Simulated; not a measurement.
# TlCuF3, space group P4/mmm: a conversion between chain and input file

Program: an electronic-structure code, Python API.

Interactive session:
```pycon
>>> import dft as az
>>> system = (
...     az.Lattice.of((4.09051669, 0.0, 0.0), (0.0, 4.09051669, 0.0), (0.0, 0.0, 4.07632852))
...     .atom("Tl", (0.5, 0.5, 0.5))
...     .atom("Cu", (0.0, 0.0, 0.0))
...     .atom("F", (0.0, 0.0, 0.5))
...     .atom("F", (0.5, 0.0, 0.0))
...     .atom("F", (0.0, 0.5, 0.0))
... )
>>> system.resolved().tree()["lattice"]
((4.09051669, 0.0, 0.0), (0.0, 4.09051669, 0.0), (0.0, 0.0, 4.07632852))
>>> calc = (
...     system.calculation()
...     .occupations(az.OccupationsMethod.FERMI_DIRAC, width=0.15)
...     .basis(380)
...     .pseudopotentials("paw")
...     .mixing("broyden", preconditioner="local_kerker")
...     .kpoints(length=17)
...     .functional("r2scan", dispersion="D3(BJ)")
...     .accuracy("high")
...     .scf(tolerance=1e-08)
...     .phonons("dfpt", mesh=2)
... )
>>> print(calc.to_yaml(atoms="all"))
crystal:
  lattice:
    - [4.09051669, 0.0, 0.0]
    - [0.0, 4.09051669, 0.0]
    - [0.0, 0.0, 4.07632852]
  atoms:
    - { symbol: Tl, position: [0.5, 0.5, 0.5] }
    - { symbol: Cu, position: [0.0, 0.0, 0.0] }
    - { symbol: F, position: [0.0, 0.0, 0.5] }
    - { symbol: F, position: [0.5, 0.0, 0.0] }
    - { symbol: F, position: [0.0, 0.5, 0.0] }
accuracy: high
basis:
  ecutwfc: 380.0
kpoints:
  mp_grid:
    grid: [4, 4, 4]
hamiltonian:
  xc: r2scan
  dispersion: d3bj
  pseudopotentials:
    kind: paw
scf:
  convergence:
    dr2_threshold: 1.0e-08
  mixing:
    algorithm: broyden
    preconditioner: local_kerker
  occupations:
    method: fermi_dirac
    width: 0.15
phonons:
  method: dfpt
  qmesh: [2, 2, 2]
```

The input is only written out: it wasn't run, and its settings aren't tested. The structure comes from a database and needn't be a stable phase.

Timing: the run behind this (5 atoms in its input) took 0.3 s of wall time on one thread of Arm Neoverse V2. The host was shared, so the time is rough. The program was a development build.
